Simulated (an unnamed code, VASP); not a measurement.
Two plane-wave programs on InGaP2

INCAR

```
PREC = Accurate
ENCUT = 520
EDIFF = 1E-6
ISMEAR = 0
SIGMA = 0.1
LREAL = False
LASPH = True
NELM = 100
ALGO = Normal
ISIF = 2
LWAVE = False
LCHARG = True
GGA = PE
LELF = True
LVHAR = True
NBANDS = 26
```

File KPOINTS:

```
Automatic mesh
0
Gamma
  6 6 6
```

File POSCAR:

```
InGaP2
1.0
    2.0273717651      1.1705036343      6.6343427726
   -2.0273717651      1.1705036343      6.6343427726
    0.0000000000     -2.3410072687      6.6343427726
In Ga P
1 1 2
Direct
    0.5002470000      0.5002470000      0.5002470000
    0.0002190000      0.0002190000      0.0002190000
    0.1195750000      0.1195750000      0.1195750000
    0.6299580000      0.6299580000      0.6299580000
```

Input for the unnamed code:

```yaml
crystal:
  lattice:
    - [2.0273717651, 1.1705036343, 6.6343427726]
    - [-2.0273717651, 1.1705036343, 6.6343427726]
    - [0.0, -2.3410072687, 6.6343427726]
  atoms:
    - { symbol: In, position: [0.500247, 0.500247, 0.500247] }
    - { symbol: Ga, position: [0.000219, 0.000219, 0.000219] }
    - { symbol: P, position: [0.119575, 0.119575, 0.119575] }
    - { symbol: P, position: [0.629958, 0.629958, 0.629958] }
basis:
  ecutwfc: 420
kpoints:
  mp_grid: { grid: [6, 6, 6] }
hamiltonian:
  xc: pbe
scf:
  occupations: { method: gaussian, width: 0.1 }
output:
  forces: true
  stress: true
  eigenvalues: true
```

The cell comes from a database or a generator and needn't be the stable form of this composition.

Alike in both runs: task single point; functional PBE; k mesh 6 × 6 × 6; occupations gaussian, width 0.1 eV; no spin polarisation.

|  | VASP | unnamed code |
| --- | --- | --- |
| version | VASP 6.6.1 | unnamed code |
| potentials or method | VASP PAW PBE potentials, release 64 (In_d, Ga_d, P) | scalar-relativistic, plane waves, PAW |
| plane-wave cutoff (eV) | 520 | 420 |
| valence electrons in the cell | 36 | 36 |

The unnamed code gave:

* gap on the k mesh at the Fermi level (eV): 0.55
* least direct gap on the mesh (eV): 0.55
* pressure (GPa): 0.1
* rms of the force components (eV/Å): 0.022

Question: Which values does VASP return?

Answer: gap on the k mesh at the Fermi level (eV): 0.55; least direct gap on the mesh (eV): 0.55; pressure (GPa): 0.0; rms of the force components (eV/Å): 0.022.

Atom by atom the forces differ by 0.002 eV/Å (rms over components).

Caveats: spin-orbit coupling is left out, which moves the levels of the heavy elements. A k mesh can miss the band edges. A hybrid or GW would open this gap; PBE tends to underestimate it.

Run times:

- unnamed code: 2.3 s of wall time on 2 threads of an Intel Xeon 6975P-C (Granite Rapids), started by `dft run input.yaml --threads 2 --pin off --max-ram 6144MiB --backend cpu --events-out ev --progress --plain --runs-dir out`.

Each time is that of a single run on a shared host, so it is rough. A time includes anything else that the run computed. The unnamed code was a development build. These times show the scale of the cost.
